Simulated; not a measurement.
A crystal relaxed with r2SCAN has space group I4/mcm (No. 140) and a = 9.025 Å, c = 16.602 Å.

```tsv
atom	site	x	y	z
Xx	4c	0.5000	0.5000	0.0000
Ba	16l	0.6563	0.8437	0.3450
Sb	8h	0.3868	0.1132	0.0000
Sb	4a	0.5000	0.5000	0.2500
O	4b	0.0000	0.5000	0.2500
```

The r2SCAN gap is indirect, 1.21 eV (X to k = (-0.005, 0, 0.286)), below the direct gap of 1.31 eV at Γ–X (0.60 of the way from Γ). The HSE06 gap is indirect, 1.56 eV (X to k = (-0.005, 0, 0.286)), below the direct gap of 1.66 eV at Γ–X (0.60 of the way from Γ). Meshes: r2SCAN 4×4×4, HSE06 2×2×2. r2SCAN's ε∞ is 6.9 along x and y, 6.8 along z.

Problem. Which element is Xx?
A. Cs
B. Rb
C. Na
D. Li

Solution. B. Xx is Rb: RbBa4Sb3O (I4/mcm) from a database of computed structures. Around Rb lie 6 Sb at 3.64–4.15 Å; around Ba lie 1 O at 2.54 Å and 4 Sb at 3.56–3.76 Å; around Sb lie 1 Sb at 2.89 Å and 4 Ba at 3.56 Å and 2 Rb at 3.64 Å; around Sb lie 8 Ba at 3.76 Å and 2 Rb at 4.15 Å; around O lie 4 Ba at 2.54 Å.

(Simulation; spin polarisation is off.)

Spin-orbit coupling is left out, which matters wherever the heavy atoms make up the band edges.

Where an edge lies off the special points, it is a point of the mesh or the k point where a search put PBE's edge or least direct gap, reused for the other functionals, whose own edges may lie a little apart.

Coordinates of k points refer to the reciprocal vectors of the primitive cell of the runs.

The meshes of the hybrids are coarse, so their gaps aren't converged to the digits shown.

For a response run the program warns that the ground state's bands aren't all converged, so ε∞ carries an extra error.

Run times: 7 timed runs behind this (inputs of 18 atoms) took 6.7 s to 4.2 min of wall time each (median 15 s), on one NVIDIA H100 GPU, with 4 threads of AMD EPYC 7R13 (Zen 3). For example: PBE band structure, 6.7 s; r2SCAN single point, 6.8 s; PBE relaxation, 12 s; r2SCAN relaxation, 15 s; HSE06 single point, 97 s. The times give a sense of scale, and aren't a controlled comparison. The hosts were shared, so the times are rough. The program was a development build.
